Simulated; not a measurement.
An input and the part of its output that reports the observables at the nuclei.

The cell is a Materials Project structure (computed, not necessarily an observed phase), taken as it stands.

```yaml
crystal:
  lattice:
    - [5.849138, 0.0, 0.0]
    - [0.0, 5.849138, 0.0]
    - [0.0, 0.0, 8.360251]
  atoms:
    - { symbol: K, position: [0.5, 0.5, 0.0] }
    - { symbol: K, position: [0.0, 0.0, 0.0] }
    - { symbol: Na, position: [0.5, 0.0, 0.241067] }
    - { symbol: Na, position: [0.0, 0.5, 0.758933] }
    - { symbol: La, position: [0.5, 0.5, 0.5] }
    - { symbol: La, position: [0.0, 0.0, 0.5] }
    - { symbol: Ta, position: [0.0, 0.5, 0.253997] }
    - { symbol: Ta, position: [0.5, 0.0, 0.746003] }
    - { symbol: O, position: [0.0, 0.5, 0.031928] }
    - { symbol: O, position: [0.771572, 0.271572, 0.324694] }
    - { symbol: O, position: [0.228428, 0.271572, 0.324694] }
    - { symbol: O, position: [0.771572, 0.728428, 0.324694] }
    - { symbol: O, position: [0.228428, 0.728428, 0.324694] }
    - { symbol: O, position: [0.271572, 0.771572, 0.675306] }
    - { symbol: O, position: [0.728428, 0.771572, 0.675306] }
    - { symbol: O, position: [0.271572, 0.228428, 0.675306] }
    - { symbol: O, position: [0.728428, 0.228428, 0.675306] }
    - { symbol: O, position: [0.5, 0.0, 0.968072] }
kpoints:
  mp_grid: { grid: [4, 4, 3] }
scf:
  occupations: { method: fermi_dirac, width: 0.02 }
hamiltonian:
  xc: pbe
  pseudopotentials: { kind: paw }
output:
  forces: true
  stress: true
  populations: true
  efg:
    quadrupole_moments_barn: { K: 0.0603, Na: 0.104, La: 0.206, Ta: 3.17, O: -0.02558 }
    contact_densities: true
```

```sh
dft run input.yaml --threads 1 --pin off --max-ram 2560MiB --backend cpu --events-out ev --progress --plain --runs-dir out
```

Of the output, the block on the nuclei alone is shown; the set-up, the SCF iterations, energies, forces and stress are cut. One atom of each set with nearly equal values is shown.

```
--- PAW observables at the nuclei: V_zz in 10²¹ V/m², potentials from the cell's mean, atoms counted from 1 ---
  atom   1  K  V_zz =    +1.439855   η = 0.0000   by run symmetry: allowed   C_q = +2.0994 MHz
            electrostatic potential = -2067.888085 V   contact ρ = 34766.733345 e/Å³
  atom   3  Na V_zz =    +0.589694   η = 0.0000   by run symmetry: allowed   C_q = +1.4829 MHz
            electrostatic potential = -982.210301 V   contact ρ = 5904.583880 e/Å³
  atom   5  La V_zz =    +1.116941   η = 0.0000   by run symmetry: allowed   C_q = +5.5635 MHz
            electrostatic potential = -9873.672160 V   contact ρ = 2247069.526758 e/Å³
  atom   7  Ta V_zz =   +20.505361   η = 0.0000   by run symmetry: allowed   C_q = +1571.7413 MHz
            electrostatic potential = -14485.747455 V   contact ρ = 8154558.328001 e/Å³
  atom   9  O  V_zz =    +0.028472   η = 0.0000   by run symmetry: allowed   C_q = -0.0176 MHz
            electrostatic potential = -624.005667 V   contact ρ = 2157.829538 e/Å³
  atom  10  O  V_zz =    +1.852827   η = 0.7695   by run symmetry: allowed   C_q = -1.1460 MHz
            electrostatic potential = -624.468350 V   contact ρ = 2157.478111 e/Å³
```

Hardware: 1 thread of Arm Neoverse V2 (aarch64; 8 cores open to the job, memory cap 2.5 GiB, no GPU), a shared host with a load of 0.2 a core. Wall time 27 s, CPU time 27 s, peak memory 0.76 GiB.

Without spin–orbit coupling the gradients at and beside Ta can be off by some per cent, at some sites by more. With these PAW files V_zz is typically within 2 to 3 % of all-electron values, but misses above 10 % occur on Ta.
